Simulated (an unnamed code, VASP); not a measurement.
# Ga35PtN36 (Pt_Ga): VASP beside the unnamed code, part 2 of 2

One calculation is typed for both programs; each brings its own data sets. How far apart do they land? Of the first pair: The structure shown is the start of the unnamed-code relaxation below; VASP solves that cell, so the two are compared at the walk's first step.

VASP 6.6.1 and the unnamed code.

So far. Step 3 (VASP: single point, r2SCAN, start cell, pair 1): The run ends at a pressure of 1.22 GPa, with forces up to 2.5 eV/Å.

### 4. Differences

Known differences besides the potentials themselves: VASP starts from the moments at which the unnamed code ended; VASP keeps PBE cores, the unnamed code makes them for the functional; fixed occupations in the unnamed code, narrow Gaussian smearing in VASP; the cutoff is 500 eV in the unnamed code and 580 eV in VASP (PREC = Accurate, projectors in real space). Total energies have different zeros and are not compared.

Forces on 9 of the 72 atoms, those with the largest forces and the largest differences (eV/Å; atoms numbered as in POSCAR):

```
atom         unnamed x, y, z            VASP x, y, z
 Ga1   -1.675, 0.178, -0.153   -1.714, 0.178, -0.159
 Ga5  -0.622, -0.599, -1.616  -0.641, -0.584, -1.638
Ga14   -0.774, -1.316, 0.874   -0.790, -1.341, 0.886
 N40   -2.162, -0.687, 0.984   -2.168, -0.684, 1.028
 N52   1.846, -0.503, -0.396   1.858, -0.494, -0.409
 N55    -0.360, 0.232, 1.440    -0.372, 0.212, 1.517
 N56   -0.496, 2.197, -0.895   -0.484, 2.221, -0.928
 N61    -1.572, 0.422, 0.866    -1.603, 0.431, 0.869
Pt72   -0.394, -0.362, 0.015  -0.428, -0.389, -0.054
```

The forces differ by 17 meV/Å r.m.s., which is 2.4 % of the r.m.s. force of 0.687 eV/Å (both taken over all components). Moments aren't recorded for both runs of this pair, so they may hold unlike magnetic states. The cell carries a charge of +1 e against a uniform background, so its pressure also hangs on how the neutralising background is counted, and in a defect's cell a gap may be the spacing between its levels.

### 5. The unnamed code: relaxation, r2SCAN

This run makes the geometry at which the two programs are then compared.

The structure compared here is the end of the unnamed-code relaxation.

This is the run of step 2 again, met here at its other cell.

### 6. VASP: single point, r2SCAN, relaxed atoms in a fixed cell, pair 2

The same cell, functional and mesh now go to VASP, with its own data sets.

File INCAR:

```
SYSTEM = Ga35PtN36
PREC = Accurate
ENCUT = 580
EDIFF = 1E-06
NELM = 200
ISMEAR = 0
SIGMA = 0.01
LREAL = Auto
ALGO = Normal
METAGGA = R2SCAN
LASPH = .TRUE.
NELECT = 644
NBANDS = 373
ISPIN = 2
MAGMOM = 0 0 0 0 0 0 0 0 0 -0 -0 0 -0 0 -0 0 -0 0 -0 0 0 0 0 -0 -0 -0 0 -0 0 -0 0 0 0 0 0 0 0 0 -0 0.25 0.01 -0 -0 -0 0 0 0 0.04 0 0 -0 0.15 0 0.01 0.05 0.22 0 0 -0 0.01 0 0 -0 0.03 -0 0 -0 0 0 -0 -0 0.63
LMAXMIX = 4
LORBIT = 11
LWAVE = .FALSE.
LCHARG = .FALSE.
ISIF = 2
ISYM = 0
NUPDOWN = 2
GGA_COMPAT = .FALSE.
LMIXTAU = .TRUE.
```

File POSCAR:

```
Ga35PtN36
1.0
    9.5498176255      0.0000000000      0.0000000000
   -4.7749088128      8.2703846652      0.0000000000
    0.0000000000      0.0000000000     10.3676632200
Ga N Pt
35 36 1
Direct
    0.2207367101      0.1110370300      0.2499060791
    0.1079779083      0.2204295418      0.5004659016
    0.2211304034      0.1104507151      0.7509928807
    0.1099311586      0.2220227120      0.9995416901
    0.2184880495      0.4438702444      0.2463869602
    0.1083677135      0.5584437374      0.5007831580
    0.2184099807      0.4421998762      0.7501116811
    0.1102165914      0.5568245384      0.9991387850
    0.2207283827      0.7782627509      0.2495739511
    0.1086423506      0.8895891602      0.5001848347
    0.2213507869      0.7781123098      0.7506332322
    0.1099420219      0.8893819138      0.0004902085
    0.5548766221      0.1112659432      0.2496988917
    0.4396758094      0.2153277836      0.5028232834
    0.5559449006      0.1108225111      0.7510944292
    0.4427598004      0.2212928965      0.0000896793
    0.5552511010      0.4429122722      0.2468191695
    0.5589646843      0.4409811552      0.7525526030
    0.4440036716      0.5559654109      0.0004561003
    0.5550915427      0.7809390754      0.2463021268
    0.4399693068      0.8922027643      0.5013879883
    0.5583130096      0.7825463571      0.7509899584
    0.4426294200      0.8895687370      0.9993643133
    0.8879872477      0.1117692552      0.2499533606
    0.7769749957      0.2227797597      0.5001722396
    0.8885803559      0.1119125926      0.7504869134
    0.7769800186      0.2227458207      0.0005136204
    0.8882363219      0.4444553567      0.2496546457
    0.7826212453      0.5584964590      0.5026651490
    0.8891894249      0.4438806110      0.7509121202
    0.7780901729      0.5565808730      0.0003521373
    0.8877923735      0.7781757538      0.2500929063
    0.7800615722      0.8929235629      0.5010394826
    0.8889876643      0.7783391693      0.7511169922
    0.7777755104      0.8900438354      0.9999038203
    0.2204545109      0.1116927893      0.4384962227
    0.1099231899      0.2219271509      0.1877293063
    0.2210679121      0.1113387529      0.9387274908
    0.1107423928      0.2219997762      0.6882453177
    0.2081316459      0.4398457847      0.4345772764
    0.1099059588      0.5566200570      0.1871423206
    0.2224819998      0.4454311120      0.9379910342
    0.1114354968      0.5559457691      0.6884404918
    0.2198986484      0.7790299317      0.4381962179
    0.1096173694      0.8891062073      0.1887172131
    0.2209951385      0.7785739611      0.9382562366
    0.1104088035      0.8889083455      0.6883222742
    0.5548602694      0.1119781408      0.4381017773
    0.4428574605      0.2215656132      0.1885607346
    0.5549427840      0.1116484920      0.9387731457
    0.4435671897      0.2207610224      0.6897285159
    0.5607327319      0.4359116258      0.4398147054
    0.4437137120      0.5557821945      0.1909745869
    0.5549136068      0.4446516049      0.9396957368
    0.4473609231      0.5547212273      0.6913055623
    0.5596451979      0.7935697950      0.4357834172
    0.4424984810      0.8895218397      0.1874757455
    0.5544560970      0.7777554106      0.9386100712
    0.4436480919      0.8885570828      0.6887420390
    0.8877437370      0.1125306015      0.4378261018
    0.7767968803      0.2224880429      0.1886624055
    0.8879669892      0.1118327303      0.9383699305
    0.7773841731      0.2223591018      0.6883995636
    0.8877749809      0.4447462371      0.4380112538
    0.7770838012      0.5558386917      0.1890741207
    0.8881193768      0.4447283802      0.9386997248
    0.7789623566      0.5559546406      0.6896115004
    0.8863279489      0.7781183304      0.4386403466
    0.7771426715      0.8894500347      0.1883307260
    0.8878863751      0.7782719670      0.9389737964
    0.7782328503      0.8896678593      0.6886216248
    0.4498416344      0.5567755644      0.4976285015
```

File KPOINTS:

```
Points of the shifted mesh
1
Reciprocal
 0.2500000000  0.2500000000  0.2500000000 1
```

PAW data sets: Ga_d, N and Pt (PBE family, release 64).

Started as:

```sh
$ export OMP_NUM_THREADS=3
$ mpirun -np 1 vasp_std
```

Numbers of over 12 decimals in the logs are rounded to 6 here.

Output:

```text
[banner, memory and clock lines left out]
running    1 mpi-ranks, on    1 nodes
[...]
Offloading initialized ...    1 GPUs detected
[...]
[... a notice as in an earlier step ...]

 LDA part: xc-table for (None), standard interpolation
 POSCAR, INCAR and KPOINTS ok, starting setup
[...]
entering main loop
       N       E                     dE             d eps       ncg     rms          rms(c)
DAV:   1     0.133035383598E+05    0.13304E+05   -0.24278E+05  1492   0.352E+03
DAV:   2     0.264004031241E+04   -0.10663E+05   -0.10206E+05  1492   0.103E+03
DAV:   3    -0.464553050125E+03   -0.31046E+04   -0.29287E+04  1764   0.358E+02
DAV:   4    -0.941339297926E+03   -0.47679E+03   -0.46185E+03  1576   0.138E+02
DAV:   5    -0.100988162746E+04   -0.68542E+02   -0.67800E+02  2568   0.504E+01BRMIX: very serious problems
 the old and the new charge density differ
 old charge density:   645.00000 new  643.99999
    0.498E+01
DAV:   6    -0.825508931673E+03    0.18437E+03   -0.25112E+02  2240   0.625E+01    0.371E+01
DAV:   7    -0.829444434166E+03   -0.39355E+01   -0.74451E+01  1728   0.191E+01    0.148E+01
DAV:   8    -0.830425343989E+03   -0.98091E+00   -0.75227E+00  1952   0.132E+01    0.101E+01
DAV:   9    -0.830520358090E+03   -0.95014E-01   -0.11337E+00  2024   0.734E+00    0.590E+00
[...]
DAV:  21    -0.830611670872E+03    0.64651E-05   -0.36704E-06  1296   0.851E-03    0.201E-03
DAV:  22    -0.830611669347E+03    0.15252E-05   -0.27304E-06  1016   0.820E-03    0.122E-03
DAV:  23    -0.830611668741E+03    0.60558E-06   -0.57523E-07   872   0.564E-03
   1 F= -.83061167E+03 E0= -.83061167E+03  d E =-.111188E-22  mag=     2.0000
```

Hardware: 1 × NVIDIA H100 80GB HBM3 (shared with other runs) with 1 MPI rank × 3 threads of AMD EPYC 7R13 (Zen 3), shared host.

OUTCAR, selected parts (step 6):

```text
  FREE ENERGIE OF THE ION-ELECTRON SYSTEM (eV)
  ---------------------------------------------------
  free  energy   TOTEN  =      -830.6116687412 eV

  energy  without entropy=     -830.6116687412  energy(sigma->0) =     -830.61166874

 magnetization (x)
# of ion       s       p       d       tot
------------------------------------------
    1        0.000   0.000   0.000   0.000
    2        0.002   0.002   0.006   0.010
    3        0.000   0.000   0.000   0.000
    4        0.000   0.000   0.000   0.000
    5       -0.002  -0.003   0.005  -0.001
    6       -0.002  -0.001   0.007   0.005
    7        0.001   0.002   0.001   0.004
    8        0.000   0.000   0.000   0.000
    9       -0.000   0.000   0.000   0.000
   10       -0.001  -0.001  -0.000  -0.001
   11        0.000  -0.000  -0.000  -0.000
   12        0.000   0.000  -0.000   0.000
   13       -0.000  -0.001   0.000  -0.001
[...]
--------------------------------------------------
tot          0.058   0.802   0.808   1.667

[... 1 part as in an earlier step ...]
```

The run ends at a pressure of 0.20 GPa, with forces up to 0.066 eV/Å.

### 7. Side by side

What differs besides the data sets and the points named for the pairs above, as far as they apply: site moments are counted in spheres of each program's own size. Total energies have different zeros and are not compared.

Both answers:

```
                             quantity  unnamed  VASP  difference
total moment, fixed by the input (μB)    2.00  2.00        0.00
                  moment on Pt72 (μB)    0.63  0.88       -0.25
                   moment on N40 (μB)    0.25  0.23       +0.02
                   moment on N56 (μB)    0.21  0.20       +0.01
                   moment on N52 (μB)    0.15  0.14       +0.01
                   moment on N55 (μB)    0.06  0.05       +0.01
```

The largest component of a force difference here is 53 meV/Å. The cell carries a charge of +1 e against a uniform background, so its pressure also hangs on how the neutralising background is counted, and in a defect's cell a gap may be the spacing between its levels.

### 8. What came out

```json
{"r.m.s. force difference (single point, r2SCAN, start cell, pair 1)": "2.4 % of the r.m.s. force", "difference in moment on Pt72 (single point, r2SCAN, relaxed atoms in a fixed cell, pair 2)": "-0.25 μB", "r.m.s. force difference (single point, r2SCAN, relaxed atoms in a fixed cell, pair 2)": "7.8 meV/Å"}
```

In words: The r.m.s. force difference is 2.4 % of the r.m.s. force (single point, r2SCAN, start cell, pair 1), within the 3 % picked in this series as the mark of a large difference. The data sets hold unlike numbers of valence electrons (652 in the unnamed code and 644 in VASP), so part of the differences may come from the potentials. Such differences can come from data sets, numerical settings and the points named under the comparisons, not from the functional's error against experiment.

[Lines on the potential files, build, host, timing and source positions are cut from VASP's logs without a mark.]

[Logs are printed without paths, hosts, clocks, repeated set-up lines and the standing remarks that a program may print on its own settings, such as how far it seeks lower states.]

[Hosts, paths, dates, database ids (printed as entryN), source tags and the programs' standing remarks are cut or masked in the printed files.]

[VASP runs that did not converge can be left out without a line of their own.]
